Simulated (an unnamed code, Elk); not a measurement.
## Where the states of ScB₂ lie

```
CELL_PARAMETERS angstrom
3.15000 0.00000 0.00000
-1.57500 2.72798 0.00000
0.00000 0.00000 3.52000
ATOMIC_POSITIONS crystal
Sc 0.00000 0.00000 0.00000
B 0.33333 0.66667 0.50000
B 0.66667 0.33333 0.50000
```

The conventional cell has a = 3.150 Å, b = 3.150 Å, c = 3.520 Å, α = 90.00°, β = 90.00°, γ = 120.00°. Sc (atom 1) is surrounded by 12 B at 2.53 Å. B (atom 2) has 3 B at 1.82 Å as nearest neighbours.

The cell is COD entry 1510831, as deposited and not checked against the literature; nothing was relaxed.

Spin polarisation is left out, and whether a magnetic state lies lower isn't shown here.

All numbers below come from DFT, PBE, all-electron APW+lo, Dirac cores, scalar-relativistic bands (Elk 11.2.3 with local patches).

Numerical set-up: a Γ-centred 11×11×8 k mesh, Fermi–Dirac smearing of 0.0816 eV, R·Kmax = 8 on the mean sphere radius, lmax = 10, no spin polarisation; the unnamed code's LAPW agrees with Elk's plain run of this crystal in finding no gap (where the two part, Elk's levels and gaps are left out).

States per eV and cell, averaged over 0.6 eV, from -11.9 to 6.4 eV, with energies (bin centres) from the Fermi level; empty bins are left out. The partial columns, the largest 4 alone, are parts inside the muffin-tin spheres by angular momentum, or the part between the spheres (interstitial), summed over atoms of an element.

```json
{"E (eV)": "-11.7", "total": "0.03", "interstitial": "0.02", "Sc d": "0.00", "B p": "0.00", "B s": "0.01"}
{"E (eV)": "-11.1", "total": "0.18", "interstitial": "0.11", "Sc d": "0.00", "B p": "0.00", "B s": "0.06"}
{"E (eV)": "-10.5", "total": "0.34", "interstitial": "0.20", "Sc d": "0.00", "B p": "0.01", "B s": "0.12"}
{"E (eV)": "-10.0", "total": "0.53", "interstitial": "0.30", "Sc d": "0.00", "B p": "0.02", "B s": "0.18"}
{"E (eV)": "-9.4", "total": "0.58", "interstitial": "0.33", "Sc d": "0.01", "B p": "0.03", "B s": "0.19"}
{"E (eV)": "-8.8", "total": "0.65", "interstitial": "0.36", "Sc d": "0.02", "B p": "0.04", "B s": "0.21"}
{"E (eV)": "-8.2", "total": "0.78", "interstitial": "0.43", "Sc d": "0.03", "B p": "0.06", "B s": "0.24"}
{"E (eV)": "-7.6", "total": "0.35", "interstitial": "0.19", "Sc d": "0.01", "B p": "0.03", "B s": "0.11"}
{"E (eV)": "-7.1", "total": "0.21", "interstitial": "0.12", "Sc d": "0.01", "B p": "0.03", "B s": "0.05"}
{"E (eV)": "-6.5", "total": "0.67", "interstitial": "0.37", "Sc d": "0.02", "B p": "0.11", "B s": "0.15"}
{"E (eV)": "-5.9", "total": "0.60", "interstitial": "0.33", "Sc d": "0.02", "B p": "0.11", "B s": "0.12"}
{"E (eV)": "-5.3", "total": "0.52", "interstitial": "0.29", "Sc d": "0.02", "B p": "0.11", "B s": "0.08"}
{"E (eV)": "-4.8", "total": "0.68", "interstitial": "0.39", "Sc d": "0.03", "B p": "0.16", "B s": "0.07"}
{"E (eV)": "-4.2", "total": "0.82", "interstitial": "0.47", "Sc d": "0.04", "B p": "0.22", "B s": "0.05"}
{"E (eV)": "-3.6", "total": "1.01", "interstitial": "0.57", "Sc d": "0.06", "B p": "0.30", "B s": "0.04"}
{"E (eV)": "-3.0", "total": "1.20", "interstitial": "0.66", "Sc d": "0.09", "B p": "0.37", "B s": "0.04"}
{"E (eV)": "-2.4", "total": "1.63", "interstitial": "0.91", "Sc d": "0.14", "B p": "0.49", "B s": "0.03"}
{"E (eV)": "-1.9", "total": "2.09", "interstitial": "1.15", "Sc d": "0.26", "B p": "0.59", "B s": "0.01"}
{"E (eV)": "-1.3", "total": "1.20", "interstitial": "0.64", "Sc d": "0.20", "B p": "0.32", "B s": "0.01"}
{"E (eV)": "-0.7", "total": "0.86", "interstitial": "0.45", "Sc d": "0.21", "B p": "0.18", "B s": "0.00"}
{"E (eV)": "-0.1", "total": "0.90", "interstitial": "0.45", "Sc d": "0.31", "B p": "0.12", "B s": "0.00"}
{"E (eV)": "0.5", "total": "0.87", "interstitial": "0.42", "Sc d": "0.34", "B p": "0.09", "B s": "0.00"}
{"E (eV)": "1.0", "total": "0.44", "interstitial": "0.20", "Sc d": "0.19", "B p": "0.04", "B s": "0.00"}
{"E (eV)": "1.6", "total": "0.22", "interstitial": "0.09", "Sc d": "0.11", "B p": "0.02", "B s": "0.00"}
{"E (eV)": "2.2", "total": "0.63", "interstitial": "0.24", "Sc d": "0.31", "B p": "0.07", "B s": "0.00"}
{"E (eV)": "2.8", "total": "1.38", "interstitial": "0.49", "Sc d": "0.71", "B p": "0.14", "B s": "0.01"}
{"E (eV)": "3.3", "total": "1.78", "interstitial": "0.56", "Sc d": "1.03", "B p": "0.14", "B s": "0.02"}
{"E (eV)": "3.9", "total": "2.10", "interstitial": "0.56", "Sc d": "1.35", "B p": "0.13", "B s": "0.02"}
{"E (eV)": "4.5", "total": "2.66", "interstitial": "0.60", "Sc d": "1.81", "B p": "0.17", "B s": "0.04"}
{"E (eV)": "5.1", "total": "2.75", "interstitial": "0.57", "Sc d": "1.90", "B p": "0.16", "B s": "0.07"}
{"E (eV)": "5.7", "total": "1.41", "interstitial": "0.29", "Sc d": "0.92", "B p": "0.11", "B s": "0.05"}
{"E (eV)": "6.2", "total": "1.01", "interstitial": "0.23", "Sc d": "0.62", "B p": "0.09", "B s": "0.04"}
```

(1) Which of the resolved shells contributes most within 0.3 eV of the Fermi level?

## Answers

(1) Sc d, with 37 % of all states there; B p follows with 11 %.

Wall time of the runs with 3 atoms in the input: unnamed code, 17 s. They ran on one thread (processor not recorded). The unnamed code was a development build.
